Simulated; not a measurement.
A sublattice moved along a line in K₂Pt

The calculation used DFT r2SCAN, scalar-relativistic, plane waves, PAW. Settings: plane waves to 500 eV, k-mesh 6×6×6 (Γ-centred), Gaussian smearing 0.05 eV. Spin–orbit coupling is left out, which can shift energies with elements as heavy as these. No spin polarisation. Energies are free energies at this smearing, counted from the undisturbed cell; pressure is positive in compression.

The starting cell (as given, not relaxed at this level; it stands at -0.1 GPa, and it needn't be the usual structure):

```
K Pt
1.0
     0.00000    3.78146    3.78146
     3.78146    0.00000    3.78146
     3.78146    3.78146    0.00000
K Pt
2 1
Direct
  0.75000 0.75000 0.75000
  0.25000 0.25000 0.25000
  0.00000 0.00000 0.00000
```

Every K atom is moved by x along the Cartesian unit vector (0.577, 0.577, 0.577); the cell and all other atoms stay fixed.

| x (Å) | ΔE (meV/cell) |
| --- | --- |
| -0.5000 | 252.5 |
| -0.2500 | 57.9 |
| 0.0000 | 0.0 |
| 0.0625 | 3.5 |
| 0.1250 | 14.2 |
| 0.1875 | 32.1 |
| 0.3125 | 92.0 |
| 0.3750 | 135.1 |
| 0.4375 | 188.2 |

**Question.** Predict the pressure (GPa) at each point.

**Answer.**
```tsv
x (Å)	pressure (GPa)
-0.5000	0.9
-0.2500	0.1
0.0000	-0.1
0.0625	-0.1
0.1250	0.0
0.1875	0.0
0.3125	0.3
0.3750	0.4
0.4375	0.6
```

Run times: 9 of the runs behind this (r2SCAN single point; inputs of 3 atoms) took 1.9 to 4.8 s of wall time each (median 4.4 s), on one thread (processor not recorded). The program was a development build.
